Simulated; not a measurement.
# CrB2: the effect of functional

Crystal: CrB2.

```
CELL_PARAMETERS angstrom
2.98967 0.00000 0.00000
-1.49483 2.58913 0.00000
0.00000 0.00000 3.09033
ATOMIC_POSITIONS crystal
Cr 0.00000 0.00000 0.00000
B 0.66667 0.33333 0.50000
B 0.33333 0.66667 0.50000
```

The cell isn't the ideal one: volume scaled by 1.02.

Alike in all runs:

```yaml
Program: an electronic-structure code
Task: single point
Potentials_or_basis: all-electron LAPW, scalar-relativistic
Basis_error_allowed: 0.002 eV/atom
k_mesh: 10 × 10 × 9
Occupations: fermi-dirac, width 0.05 eV
Spin: collinear spin, ferromagnetic start
Starting_moments: "[3.0, 0.0, 0.0] μB"
```

```csv
functional,cutoff,pressure (GPa),moment (μB)
LDA,294 eV (chosen from the basis error),-23.7,0.99
PBEsol,290 eV (chosen from the basis error),?,?
r2SCAN,290 eV (chosen from the basis error),-3.4,2.07
```

What does the run with functional PBEsol give?

Pressure -15.6 GPa; moment 1.25 μB.

Caveats: a cell with one magnetic atom can't hold antiferromagnetic order, which such compounds often take.

Wall times with 3 atoms in the input: LDA single point, 3.7 s; PBEsol single point, 4.1 s; r2SCAN single point, 6.6 s. They ran on 4 threads of Intel Xeon 6975P-C (Granite Rapids). The times give a sense of scale, and aren't a controlled comparison. The hosts were shared with other jobs. The program was a development build.
